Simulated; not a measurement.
NbAs2: the effect of functional

Crystal: NbAs2.

```
CELL_PARAMETERS angstrom
4.68400 -1.69800 0.00000
4.68400 1.69800 0.00000
-3.83093 0.00000 6.79326
ATOMIC_POSITIONS crystal
Nb 0.84260 0.84260 0.80350
Nb 0.15740 0.15740 0.19650
As 0.14000 0.14000 0.52800
As 0.86000 0.86000 0.47200
As 0.59410 0.59410 0.89160
As 0.40590 0.40590 0.10840
```

Alike in all runs:

- Program: an electronic-structure code
- Task: band structure
- Potentials or basis: built-in PAW
- k mesh: 9 × 9 × 4
- Occupations: fermi-dirac, width 0.05 eV
- Spin: no spin polarisation

One run gave: pressure 1.3 GPa; largest force 0.17 eV/Å. Which functional did it use?
A. LDA
B. r2SCAN
C. PBEsol

B.

```csv
functional,cutoff,pressure (GPa),largest force (eV/Å)
LDA,420 eV (not typed: the program's choice for these potentials),-5.0,0.23
PBEsol,420 eV (not typed: the program's choice for these potentials),-2.4,0.19
r2SCAN,500 eV (not typed: the program's choice for these potentials),1.3,0.17
```

Caveats: the PAW data sets come from PBE, with cores solved anew for the run's functional, which leaves a small shift of forces and pressure.

Wall-clock times with 6 atoms in the input: PBEsol band structure, 26 s; LDA band structure, 34 s; r2SCAN band structure, 55 s. They ran on 2 threads of Arm Neoverse V2. The times give a sense of scale, and aren't a controlled comparison. The hosts were shared with other jobs. The program was a development build.
